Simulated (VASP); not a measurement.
Write the native input for VASP 6.6.1 that does the following.

```
Task                   : band structure
Functional             : BLYP
Potentials or basis    : VASP PAW PBE potentials, release 64 (Te, Mg)
Cutoff                 : 520 eV
k mesh                 : 7 × 7 × 4
Occupations            : fermi-dirac, width 0.05 eV
Spin                   : no spin polarisation
Further INCAR settings : ALGO = Normal; EDIFF = 1e-07; NBANDS = 16
```

The structure of MgTe lies in POSCAR:

```
MgTe
1.0
    4.5200000000      0.0000000000      0.0000000000
   -2.2600000000      3.9144348251      0.0000000000
    0.0000000000      0.0000000000      7.3300000000
Te Mg
2 2
Direct
    0.6666666667      0.3333333333      0.8850000000
    0.3333333333      0.6666666667      0.3850000000
    0.6666666667      0.3333333333      0.5000000000
    0.3333333333      0.6666666667      0.0000000000
```

These files were run (other wordings do the same):

INCAR

```
AGGAC    = 1.0          
AGGAX    = 1.0          
ALDAC    = 0.0          
ALDAX    = 1.0          
ALGO     = Normal         # electronic algorithm
EDIFF    = 1E-7           # SCF threshold, eV
ENCUT    = 520            # plane-wave cutoff, eV
GGA      = B5             # functional
ISIF     = 2              # what is computed and relaxed
ISMEAR   = -1             # smearing method
LASPH    = T              # aspherical terms in the spheres
LCHARG   = F              # write CHGCAR
LREAL    = F              # projectors in reciprocal space
LWAVE    = F              # write WAVECAR
NBANDS   = 16             # bands
NELM     = 100            # most SCF steps
PREC     = Accurate       # precision mode
SIGMA    = 0.05           # smearing width, eV
```

KPOINTS

```
k-points
0
Gamma
  7 7 4
```

KPOINTS_OPT

```
path GMKGALHA,LM,KH
15
line-mode
reciprocal
 0.0000000000  0.0000000000  0.0000000000  G
 0.5000000000  0.0000000000  0.0000000000  M

 0.5000000000  0.0000000000  0.0000000000  M
 0.3333333333  0.3333333333  0.0000000000  K

 0.3333333333  0.3333333333  0.0000000000  K
 0.0000000000  0.0000000000  0.0000000000  G

 0.0000000000  0.0000000000  0.0000000000  G
 0.0000000000  0.0000000000  0.5000000000  A

 0.0000000000  0.0000000000  0.5000000000  A
 0.5000000000  0.0000000000  0.5000000000  L

 0.5000000000  0.0000000000  0.5000000000  L
 0.3333333333  0.3333333333  0.5000000000  H

 0.3333333333  0.3333333333  0.5000000000  H
 0.0000000000  0.0000000000  0.5000000000  A

 0.5000000000  0.0000000000  0.5000000000  L
 0.5000000000  0.0000000000  0.0000000000  M

 0.3333333333  0.3333333333  0.0000000000  K
 0.3333333333  0.3333333333  0.5000000000  H
```

Potentials or basis: VASP PAW PBE potentials, release 64 (Te, Mg).

Run with:

```console
$ cat potpaw_PBE.64/Te/POTCAR potpaw_PBE.64/Mg/POTCAR > POTCAR
$ mpirun -np 1 vasp_std > vasp.out
```

It gave:

- Pressure: 3.9 GPa
- Largest force: 0.246 eV/Å
- Band gap on the k mesh: 2.67 eV, direct
- Band gap along the path: 2.67 eV, direct

Caveat: the PAW data sets were made with another functional, which shifts forces and pressure a little; spin-orbit coupling is left out, which moves the levels of the heavy elements.

Run time: 4.5 min on 1 thread of Intel(R) Xeon(R) Platinum 8488C (Sapphire Rapids), on a shared host, peak memory 0.29 GiB.
